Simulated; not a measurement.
Input of a run:

Contents of input.yaml:

```yaml
crystal:
  lattice:
    - [6.6350096902, -1.9927788869, 0.0]
    - [6.6350096902, 1.9927788869, 0.0]
    - [-2.0763673399, 0.0, 6.7443524632]
  atoms:
    - { symbol: Zr, position: [0.89897747, 0.89897747, 0.78825002] }
    - { symbol: Zr, position: [0.80723488, 0.80723488, 0.21204798] }
    - { symbol: Zr, position: [0.19276512, 0.19276512, 0.78795202] }
    - { symbol: Zr, position: [0.10102253, 0.10102253, 0.21174998] }
    - { symbol: O, position: [0.94100373, 0.94100373, 0.12188958] }
    - { symbol: O, position: [0.35592178, 0.35592178, 0.79074856] }
    - { symbol: O, position: [0.8701711, 0.8701711, 0.49545385] }
    - { symbol: O, position: [0.73976128, 0.73976128, 0.85403221] }
    - { symbol: O, position: [0.26023872, 0.26023872, 0.14596779] }
    - { symbol: O, position: [0.1298289, 0.1298289, 0.50454615] }
    - { symbol: O, position: [0.64407822, 0.64407822, 0.20925144] }
    - { symbol: O, position: [0.05899627, 0.05899627, 0.87811042] }
hamiltonian:
  xc: pbe
  pseudopotentials: { kind: paw }
kpoints:
  mp_grid: { grid: [4, 4, 3] }
scf:
  occupations: { method: fermi_dirac, width: 0.05 }
output:
  forces: true
  stress: true
  eigenvalues: true
```

Potentials or basis: built-in PAW.

Command:

```console
$ dft run input.yaml --threads 4 --pin off --max-ram 11264MiB --backend cpu --events-out ev --progress --plain --runs-dir out
```

Question: What does it give for the band gap on the k mesh?

Answer: 4.43 eV, indirect (least direct gap 4.64 eV).

Question: Predict the largest force.

Answer: 0.087 eV/Å.

Stress tensor (GPa, compression positive):
```
 2.39  0.00 -0.06
 0.00  2.56  0.00
-0.06  0.00  2.68
```

Caveat: odd divisions of the mesh miss points on the zone boundary, where band edges often lie, so the gap on the mesh can be too wide; the pressure holds a Pulay correction of +0.6 GPa for the finite cutoff. A k mesh can miss the band edges.

Time and hardware: the PBE single point behind this (12 atoms in its input) took 2.5 s on 4 threads of Arm Neoverse V2, with a peak memory of 0.65 GiB. The host was shared, so the time is rough. The program was a development build.
